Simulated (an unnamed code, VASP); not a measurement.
**One calculation of CuI, two programs**

```
CELL_PARAMETERS angstrom
4.36672 0.00000 0.00000
-2.18336 3.78169 0.00000
0.00000 0.00000 7.18330
ATOMIC_POSITIONS crystal
I 0.66667 0.33333 0.88500
I 0.33333 0.66667 0.38500
Cu 0.66667 0.33333 0.50000
Cu 0.33333 0.66667 0.00000
```

Change from the starting cell: volume scaled by 1.04.

Alike in both runs: task single point; functional PBEsol; k mesh 7 × 7 × 4; occupations fermi-dirac, width 0.05 eV; no spin polarisation.

|  | VASP | unnamed code |
| --- | --- | --- |
| version | VASP 6.6.1 | unnamed code |
| potentials or method | VASP PAW PBE potentials, release 64 (I, Cu) | unnamed-code PAW |
| plane-wave cutoff (eV) | 520 | 420 |
| valence electrons in the cell | 36 | 72 |

```csv
,VASP,unnamed code,unnamed code less VASP
gap on the k mesh at the Fermi level (eV),0.92,0.90,-0.018
least direct gap on the mesh (eV),0.92,0.90,-0.018
pressure (GPa),-4.2,-4.3,-0.07
largest component of the traceless stress (GPa),0.24,0.23,-0.013
rms of the force components (eV/Å),0.051,0.050,-0.0009
```

Atom by atom the forces differ by 0.001 eV/Å (rms over components). The functional is the same, so the differences come from potentials, cutoffs and numerics. The two sets of potentials don't hold the same shells in valence.

Caveats: spin-orbit coupling is left out, which moves the levels of the heavy elements; the PAW data sets were made with another functional, which shifts forces and pressure a little (VASP); odd divisions of the mesh miss points on the zone boundary, where band edges often lie, so the gap on the mesh can be too wide (unnamed code); the PAW data sets come from PBE, with cores solved anew for the run's functional, which leaves a small shift of forces and pressure (unnamed code).

Run times:

- unnamed code: 7.9 s of wall time on 1 thread of an Intel Xeon at 2.3 GHz, started by `dft run input.yaml --threads 1 --pin off --max-ram 3584MiB --backend cpu --events-out ev --progress --plain --runs-dir out`.

Each run was timed once on a shared host, so it is rough. A run may also have computed things that aren't shown. The unnamed code was a development build. These times show the scale of the cost.
